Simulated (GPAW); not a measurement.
# GaAs in GPAW: convergence with density grid spacing (A)

Input of the first run (density grid spacing (A) 0.24); the others differ in this setting and in those tied to it:

The input run.py:

```python
from ase.dft.bandgap import bandgap
from ase.io import read, write
from ase.units import GPa
from gpaw import GPAW, PW

atoms = read('GaAs.xyz')

calc = GPAW(mode=PW(600),
            h=0.24,
            xc='LDA',
            kpts={'size': (6, 6, 3), 'gamma': True},
            occupations={'name': 'fermi-dirac', 'width': 0.05},
            nbands=18,
            convergence={'density': 1e-05, 'energy': 1e-05},
            maxiter=100,
            txt='gpaw.txt')
atoms.calc = calc
energy = atoms.get_potential_energy()
forces = atoms.get_forces()
stress = atoms.get_stress()
calc.write('gs.gpw')
write('result.traj', atoms)
print(f'Energy: {energy:.6f} eV')
print('Forces (eV/A):')
print(forces.round(4))
print('Stress (GPa):', (stress / GPa).round(3))
print('Fermi level:', round(calc.get_fermi_level(), 4), 'eV')
print(f'Gap: {bandgap(calc)[0]:.4f} eV, direct: {bandgap(calc, direct=True)[0]:.4f} eV')
```

Contents of GaAs.xyz:

```xyz
4
Lattice="3.9935904432 0.0000000000 0.0000000000 -1.9967952216 3.4585507761 0.0000000000 0.0000000000 0.0000000000 6.5861091900" Properties=species:S:1:pos:R:3 pbc="T T T"
As     1.9967952218      1.1528502586      5.7563641512
As    -0.0000000002      2.3057005175      2.4633095562
Ga     1.9967952218      1.1528502586      3.2929498759
Ga    -0.0000000002      2.3057005175      6.5860044709
```

Potentials or basis: the program's PAW data sets (release 1.2.1) made for this functional, pw.

Run with:

```console
$ OMP_NUM_THREADS=1 python run.py
```

Measurements of this composition are mostly on another form, of space group No. 216.

Hardware: 1 thread of Arm Neoverse V2 (shared host).

```tsv
density grid spacing (A)	energy less the tightest run, at zero smearing (meV/atom)	SCF cycles	CPU time (s)	peak memory (GiB)
0.24	0.50	10	11	0.17
0.2	0.00	10	11	0.17
0.17	0.00	10	15	0.18
0.15	0.00	10	21	0.18
0.13	0.00	10	24	0.21
0.11	0.00	10	45	0.27
0.09	0.00	10	75	0.36
```

Against the tightest run, the energy stays within 1 meV/atom from 0.24 on. The tightest run that finished is the yardstick and may itself not be fully converged.
